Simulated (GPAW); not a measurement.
Here is a GPAW 26.7.0 calculation.

run.py

```python
from ase import Atoms
from ase.filters import FrechetCellFilter
from ase.io import write
from ase.optimize import BFGS
from ase.units import GPa
from gpaw import GPAW, PW, setup_paths

setup_paths.insert(0, '.')

atoms = Atoms(['Si', 'Si', 'C', 'C'],
              cell=[[3.076, 0.0, 0.0],
                    [-1.538, 2.663894142, 0.0],
                    [0.0, 0.0, 5.048]],
              scaled_positions=[[0.6666666667, 0.3333333333, 0.5],
                                [0.3333333333, 0.6666666667, 0.0],
                                [0.6666666667, 0.3333333333, 0.885],
                                [0.3333333333, 0.6666666667, 0.385]],
              pbc=True)

calc = GPAW(mode=PW(800),
            xc='PBEsol',
            kpts={'size': (7, 7, 4), 'gamma': True},
            occupations={'name': 'fermi-dirac', 'width': 0.05},
            nbands=18,
            convergence={'density': 1e-05, 'forces': 0.0001},
            maxiter=150,
            txt='gpaw.txt')
atoms.calc = calc
opt = BFGS(FrechetCellFilter(atoms, scalar_pressure=5 * GPa), trajectory='relax.traj', logfile='-')
done = opt.run(fmax=0.02, steps=60)
calc.write('gs.gpw')
write('result.traj', atoms)
print('Converged:', done)
print('Cell:', atoms.cell.cellpar().round(4))
print('Volume:', round(atoms.get_volume(), 4))
print(atoms.get_scaled_positions().round(5))
```

Potentials or basis: PAW data sets generated in the run's folder for this functional, pw.

The run is started by

```console
$ gpaw-setup -f PBEsol C Si
$ OMP_NUM_THREADS=1 python run.py
```

Problem. Predict the space group after relaxing (to 0.05 Å).

Solution. P6_3mc (No. 186).

Problem. Predict the relaxed cell.

Solution. a = 3.060 Å, b = 3.060 Å, c = 5.019 Å, α = 90.00°, β = 90.00°, γ = 120.00°.

Problem. What does it give for the relaxed volume?

Solution. 10.18 Å³/atom.

Step by step:
| step | energy change (eV) | largest force (eV/Å) | pressure (GPa) | volume (Å³) |
| --- | --- | --- | --- | --- |
| 1 | 0.0000 | 0.7587 | 1.47 | 41.36 |
| 2 | -0.0252 | 0.4166 | 1.82 | 41.26 |
| 3 | -0.0314 | 0.0919 | 2.93 | 41.05 |
| 4 | -0.0308 | 0.0341 | 3.20 | 41.00 |
| 5 | -0.0258 | 0.0341 | 4.40 | 40.80 |
| 6 | -0.0231 | 0.0190 | 4.93 | 40.71 |

Caveat: the real-space grid changes only in steps as the cell moves.

Run time: the PBEsol cell relaxation behind this (4 atoms in its input) took 1.8 min of wall time on one thread of Arm Neoverse V1. The host was shared with other jobs.
